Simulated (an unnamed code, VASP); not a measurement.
**One calculation of Al2Ru, two programs**

```
Al Ru
1.0
    -1.57486    1.57486    4.23724
     1.57486   -1.57486    4.23724
     1.57486    1.57486   -4.23724
Al Ru
2 1
Direct
  0.65936 0.65936 0.00000
  0.34064 0.34064 0.00000
  0.00000 0.00000 0.00000
```

The cell comes from a database or a generator and needn't be the stable form of this composition.

Alike in both runs: functional PBE; k mesh 18 × 18 × 18; occupations gaussian, width 0.1 eV; no spin polarisation.

The unnamed code relaxed the structure, and its values are those at the end. VASP's run is a single point on that final structure, the one shown.

```csv
,VASP,unnamed code
version,VASP 6.6.1,unnamed code
potentials or method,"VASP PAW PBE potentials, release 64 (Al, Ru_pv)","scalar-relativistic, plane waves, PAW"
plane-wave cutoff (eV),520,420
valence electrons in the cell,20,22
```

```csv
,VASP,unnamed code,unnamed code less VASP
gap on the k mesh at the Fermi level (eV),none,none,-
pressure (GPa),0.0,0.0,+0.05
```

A gap of «none» marks a metal or a gap that the smearing closes. The two sets of potentials don't hold the same shells in valence.

Time and hardware:

- unnamed code: 65 s of wall time on 1 thread of an Arm Neoverse V2, started by `dft run input.yaml --threads 1 --pin off --max-ram 2560MiB --backend cpu --events-out ev --progress --plain --runs-dir out`.

Each time is that of a single run on a host shared with other jobs, which can slow it. The unnamed code's time covers its whole relaxation, of 5 steps. The unnamed code was a development build. These times show the scale of the cost.
